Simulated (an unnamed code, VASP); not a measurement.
Two plane-wave programs on BaO2

```
CELL_PARAMETERS angstrom
-1.90080 1.90080 3.38930
1.90080 -1.90080 3.38930
1.90080 1.90080 -3.38930
ATOMIC_POSITIONS crystal
Ba 0.00000 0.00000 0.00000
O 0.39070 0.39070 0.00000
O 0.60930 0.60930 0.00000
```

Alike in both runs: task single point; functional PBE; k mesh 12 × 12 × 12; occupations gaussian, width 0.05 eV; no spin polarisation.

|  | VASP | unnamed code |
| --- | --- | --- |
| version | VASP 6.6.1 | unnamed code |
| potentials or method | VASP PAW PBE potentials, release 64 (Ba_sv, O) | scalar-relativistic, plane waves, PAW |
| plane-wave cutoff (eV) | 520 | 420 |
| valence electrons in the cell | 22 | 22 |

```tsv
	VASP	unnamed code	unnamed code less VASP
gap on the k mesh at the Fermi level (eV)	2.16	2.26	+0.108
least direct gap on the mesh (eV)	2.16	2.26	+0.108
pressure (GPa)	5.1	2.9	-2.20
largest component of the traceless stress (GPa)	1.40	0.79	-0.606
rms of the force components (eV/Å)	0.134	0.034	-0.1001
```

Atom by atom the forces differ by 0.100 eV/Å (rms over components).

Caveats: spin-orbit coupling is left out, which moves the levels of the heavy elements. A k mesh can miss the band edges.
